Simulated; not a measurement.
Al(CH3)2H on the (110) surface of InP, space group Fm-3m (No. 225) (top face towards +c; held atoms: 1, 2, 3, 4, 5, 6, 7, 8, 9, 10, 11, 12, 13, 14, 15, 16), one molecule per 84.6 Å². Starting structure (upright, lowest atom H over a bridge In-P site; the molecule's atoms stand last):

```yaml
crystal:
  lattice:
    - [7.73375, 0.00000, 0.00000]
    - [0.00000, 10.93717, 0.00000]
    - [0.00000, 0.00000, 28.70801]
  atoms:
    - { symbol: In, position: [0.25000, 0.25000, 0.27867] }
    - { symbol: In, position: [0.25000, 0.75000, 0.27867] }
    - { symbol: In, position: [0.75000, 0.25000, 0.27867] }
    - { symbol: In, position: [0.75000, 0.75000, 0.27867] }
    - { symbol: P, position: [0.25000, 0.50000, 0.27867] }
    - { symbol: P, position: [0.25000, 0.00000, 0.27867] }
    - { symbol: P, position: [0.75000, 0.50000, 0.27867] }
    - { symbol: P, position: [0.75000, 0.00000, 0.27867] }
    - { symbol: In, position: [0.50000, 0.50000, 0.34602] }
    - { symbol: In, position: [0.50000, 0.00000, 0.34602] }
    - { symbol: In, position: [0.00000, 0.50000, 0.34602] }
    - { symbol: In, position: [0.00000, 0.00000, 0.34602] }
    - { symbol: P, position: [0.50000, 0.75000, 0.34602] }
    - { symbol: P, position: [0.50000, 0.25000, 0.34602] }
    - { symbol: P, position: [0.00000, 0.75000, 0.34602] }
    - { symbol: P, position: [0.00000, 0.25000, 0.34602] }
    - { symbol: In, position: [0.75000, 0.75000, 0.42062] }
    - { symbol: In, position: [0.75000, 0.25000, 0.42062] }
    - { symbol: In, position: [0.25000, 0.75000, 0.42062] }
    - { symbol: In, position: [0.25000, 0.25000, 0.42062] }
    - { symbol: P, position: [0.75000, 0.00000, 0.41545] }
    - { symbol: P, position: [0.75000, 0.50000, 0.41545] }
    - { symbol: P, position: [0.25000, 0.00000, 0.41545] }
    - { symbol: P, position: [0.25000, 0.50000, 0.41545] }
    - { symbol: In, position: [0.00000, 0.00000, 0.47842] }
    - { symbol: In, position: [0.00000, 0.50000, 0.47842] }
    - { symbol: In, position: [0.50000, 0.00000, 0.47842] }
    - { symbol: In, position: [0.50000, 0.50000, 0.47842] }
    - { symbol: P, position: [0.00000, 0.25000, 0.48326] }
    - { symbol: P, position: [0.00000, 0.75000, 0.48326] }
    - { symbol: P, position: [0.50000, 0.25000, 0.48326] }
    - { symbol: P, position: [0.50000, 0.75000, 0.48326] }
    - { symbol: Al, position: [0.99149, 0.81835, 0.63128] }
    - { symbol: C, position: [0.09979, 0.86489, 0.69041] }
    - { symbol: H, position: [0.18692, 0.79229, 0.70162] }
    - { symbol: H, position: [0.17235, 0.94939, 0.68561] }
    - { symbol: H, position: [0.99951, 0.87861, 0.71657] }
    - { symbol: C, position: [0.09978, 0.86487, 0.57216] }
    - { symbol: H, position: [0.19088, 0.79401, 0.56166] }
    - { symbol: H, position: [0.00000, 0.87500, 0.54562] }
    - { symbol: H, position: [0.16795, 0.95131, 0.57663] }
    - { symbol: H, position: [0.81690, 0.74333, 0.63128] }
```

Computed with DFT PBE+D3(BJ), scalar-relativistic, plane waves, PAW. Plane waves to 420 eV, a k mesh through Γ of 3×2×1 on the computed 42-atom cell and Gaussian smearing (0.10 eV); no spin polarisation. A dipole correction removes the field between periodic images along c.

E_ads is per molecule, from the clean relaxed slab and the free relaxed molecule; negative means bound; no zero-point or thermal terms, forces under 0.04 eV/Å, and the free molecule is spin-polarised where open-shell. Heights count from the highest slab atom.

(1) How strongly does it adsorb?

(2) Does the molecule survive, and how close does it come to the surface?

(3) How do the dipole along +c and the top face's work function change?

Each end is the local minimum that its start leads to.

## Answers

(1) -0.25 eV.

(2) It stays whole. Its lowest atom lies 2.21 Å over the highest slab atom; shortest contacts H–In 2.97 Å.

(3) The dipole changes by +0.109 e·Å a cell, the work function by -0.23 eV.

The reference crystal is the rock-salt form of InP, which isn't its usual structure.

Wall times, where recorded: PBE+D3(BJ) cell relaxation (2 atoms), 4.3 s; PBE+D3(BJ) single point (3 runs, 10 to 42 atoms), 7.4 to 75 s each; PBE+D3(BJ) relaxation (3 runs, 10 to 42 atoms), 33 s to 27 min each. They ran on 4 threads of various Arm Neoverse and Intel Xeon processors. Launch command of the longest: `dft run input.yaml --threads 4 --pin off --max-ram 10240MiB --backend cpu --events-out ev --progress --plain --runs-dir out`. The times give a sense of scale, and aren't a controlled comparison. The hosts were shared with other jobs. The program was a development build.
